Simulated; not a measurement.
input.yaml

```yaml
crystal:
  lattice:
    - [4.3081997209, 0.0, 0.0]
    - [-2.1540998604, 3.7310104029, 0.0]
    - [0.0, 0.0, 6.8458]
  atoms:
    - { symbol: Sc, position: [0.0, 0.0, 0.0012] }
    - { symbol: Sc, position: [0.0, 0.0, 0.5012] }
    - { symbol: Ge, position: [0.3333333333, 0.6666666667, 0.298] }
    - { symbol: Ge, position: [0.6666666667, 0.3333333333, 0.798] }
    - { symbol: Au, position: [0.3333333333, 0.6666666667, 0.7] }
    - { symbol: Au, position: [0.6666666667, 0.3333333333, 0.2] }
basis:
  ecutwfc: 420
kpoints:
  mp_grid: { grid: [9, 9, 6] }
hamiltonian:
  xc: pbesol
scf:
  occupations: { method: gaussian, width: 0.1 }
output:
  forces: true
  stress: true
  eigenvalues: true
  populations: true
```

Run as
```bash
dft run input.yaml --threads 1 --pin off --max-ram 1331MiB --backend cpu --events-out ev --progress --plain --runs-dir out
```

These are results of DFT PBEsol, scalar-relativistic, plane waves, PAW, not measurements.

Abridged output (final results; tables in files aren't shown):

```
SCF 1 converged in 7 iterations: F = -38748.709406 eV  dr2 = 1.40e-8
SCF converged after 7 iterations
Free energy (F): -38748.709406 eV
Harris-Foulkes:  -38748.709406 eV  (|F-HF|=5.27e-9)
Internal energy: -38748.704299 eV  (E = F + TS)
E sigma→0 (E₀):  -38748.706852 eV
Entropy (-TS):   -0.005107 eV (-0.851 meV/atom)
Fermi energy:    15.115514 eV
--- Per-component energies (eV) ---
  E_band       = -1031.754469
  E_kinetic    = 1958.350414
  E_local      = -10077.234053  (includes V_loc(G=0)·N_el)
  E_nonlocal   = 1155.590566
  E_hartree    = 4229.147163
  E_xc         = -815.923940
  E_vxc        = -944.053574  (∫ρ·V_xc dr)
  E_paw        = -24951.159925  (= ΣΔE_a)
  E_vpaw       = -1582.708257  (= ΣTr[D̂ρ^β])
  E_aug_tail   = 0.003451  (compensation charges beyond the density's cutoff)
  E_ewald      = -10250.190856
  E_core_change = 2.712881  (= ΣΔE_core)
  E_smearing   = -0.005107  (= −TS)
--- Forces (eV/Å), atoms counted from 1 ---
  atom   1  Sc     0.00000000     0.00000000     0.01948375
  atom   2  Sc     0.00000000     0.00000000     0.01948375
  atom   3  Ge     0.00000000     0.00000000     0.02349202
  atom   4  Ge     0.00000000     0.00000000     0.02349202
  atom   5  Au     0.00000000     0.00000000    -0.04304953
  atom   6  Au     0.00000000     0.00000000    -0.04304953
--- Stress (GPa, compression-positive) ---
       -0.420855       0.000000       0.000000
        0.000000      -0.420855       0.000000
        0.000000       0.000000      -1.403602
  P = ⅓ Tr σ = -0.7484 GPa (-7.484 kbar)
--- Band table (eV; the first three rows and the last of 48) ---
  k-point 0: bands = ["-91.8777", "-91.8777", "-43.2918", "-43.2918", "-43.2916", "-43.2916", "-43.1618", "-43.1605", "-34.9483", "-34.9362", "-13.7541", "-13.6888", "-13.6888", "-13.6733", "-13.6733", "-13.6057", "-9.7523", "-9.7522", "-9.7475", "-9.7475", "-9.7437", "-9.7437", "-9.7202", "-9.7202", "-9.7193", "-9.7193", "3.5347", "4.9969", "8.5338", "8.5338", "8.6400", "8.6400", "8.9596", "9.0939", "9.3531", "9.3531", "9.7944", "9.7944", "10.4566", "13.5170", "13.5170", "14.7643", "15.6572", "15.6572", "15.7580", "15.7580", "15.8916", "16.1559", "16.6448", "16.6448", "17.0471", "17.9370", "17.9370"]
  k-point 1: bands = ["-91.8777", "-91.8777", "-43.2917", "-43.2917", "-43.2916", "-43.2916", "-43.1617", "-43.1606", "-34.9475", "-34.9370", "-13.7443", "-13.6877", "-13.6877", "-13.6743", "-13.6743", "-13.6157", "-9.7522", "-9.7522", "-9.7472", "-9.7472", "-9.7439", "-9.7439", "-9.7201", "-9.7201", "-9.7193", "-9.7193", "3.6132", "4.8727", "8.5421", "8.5421", "8.6343", "8.6343", "8.9268", "8.9369", "9.3744", "9.3744", "9.7541", "9.7541", "10.9215", "13.6437", "13.6437", "14.7500", "15.5497", "15.5497", "15.5600", "15.6967", "15.6967", "15.8559", "16.5272", "16.5272", "17.7028", "18.0088", "18.0578"]
  k-point 2: bands = ["-91.8777", "-91.8777", "-43.2917", "-43.2917", "-43.2916", "-43.2916", "-43.1615", "-43.1609", "-34.9453", "-34.9392", "-13.7174", "-13.6849", "-13.6849", "-13.6772", "-13.6772", "-13.6432", "-9.7522", "-9.7522", "-9.7465", "-9.7465", "-9.7446", "-9.7446", "-9.7200", "-9.7200", "-9.7195", "-9.7195", "3.8386", "4.5579", "8.5639", "8.5639", "8.6175", "8.6175", "8.7838", "8.8472", "9.4376", "9.4376", "9.6540", "9.6540", "11.9126", "13.9946", "13.9946", "14.1864", "15.0629", "15.0629", "15.2708", "15.7245", "15.8149", "15.8149", "16.2665", "16.2665", "17.8138", "18.1327", "18.3882"]
  k-point 47: bands = ["-91.8777", "-91.8777", "-43.2923", "-43.2923", "-43.2922", "-43.2922", "-43.1610", "-43.1610", "-34.9410", "-34.9410", "-13.6954", "-13.6954", "-13.6933", "-13.6933", "-13.6762", "-13.6762", "-9.7516", "-9.7516", "-9.7472", "-9.7472", "-9.7470", "-9.7470", "-9.7206", "-9.7206", "-9.7196", "-9.7196", "5.3895", "5.3895", "8.5706", "8.5706", "9.0136", "9.0136", "9.1440", "9.1440", "9.3637", "9.3637", "9.9047", "9.9047", "10.5110", "10.5110", "11.7757", "11.7757", "13.6555", "13.6555", "15.7147", "15.7147", "16.3204", "16.3204", "16.8151", "16.8151", "17.2383", "17.2383", "18.4571"]
--- Löwdin populations: 6 sites ---
  site symbol q [e]
     0     Sc     10.4627
     1     Sc     10.4627
     2     Ge     14.8964
     3     Ge     14.8964
     4     Au     18.3791
     5     Au     18.3791
  spilling = 0.005951 (of n_electrons = 88.000000)
```

The calculation finished and met its thresholds.

Spin–orbit coupling is left out, which can shift energies with elements as heavy as these.

Run time: the PBEsol single point behind this (6 atoms in its input) needed 24 s (wall time) on one thread (processor not recorded). The program was a development build.
